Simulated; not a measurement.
# Na₂Te: reading a single point

```yaml
crystal:
  lattice:
    - [0.00000, 3.70879, 3.70879]
    - [3.70879, 0.00000, 3.70879]
    - [3.70879, 3.70879, 0.00000]
  atoms:
    - { symbol: Te, position: [0.00000, 0.00000, 0.00000] }
    - { symbol: Na, position: [0.25000, 0.25000, 0.25000] }
    - { symbol: Na, position: [0.75000, 0.75000, 0.75000] }
```

Level: r2SCAN, no spin polarisation; 500 eV; 6×6×6 Γ-centred mesh; methfessel-paxton occupations (width 0.0535 eV); the program, fixed geometry.

Q: Describe some of the short contacts.

A: Te–Na at 3.21 Å: least valence density 0.07 e/Å³ and ELF 0.04 there, a closed-shell (ionic or weak) contact. Na–Na at 3.71 Å: least valence density 0.02 e/Å³ and ELF 0.03 there, so no covalent bond. These are pseudo-fields; inside the PAW spheres they differ from the all-electron ones.

Q: Is there a gap, and of what kind?

A: The gap is 2.51 eV, direct at the points sampled.

Q: Is the cell too large or too small?

A: The pressure is -1.0 GPa (compression positive), so with the atoms held at these fractions the cell would first shrink.

Q: What is the character of the valence top and the conduction bottom?

A: Within 0.7 eV of the edges, the states project mainly on Te p (96 %) below the gap and on Na s (66 %) and Te s (22 %) above it.

Origin: a database entry at a rescaled volume. Caveats: no spin-orbit coupling, which can shift this gap by tenths of an eV.

The run behind this (3 atoms in its input) needed 26 s (wall time) on one thread (processor not recorded). The program was a development build.
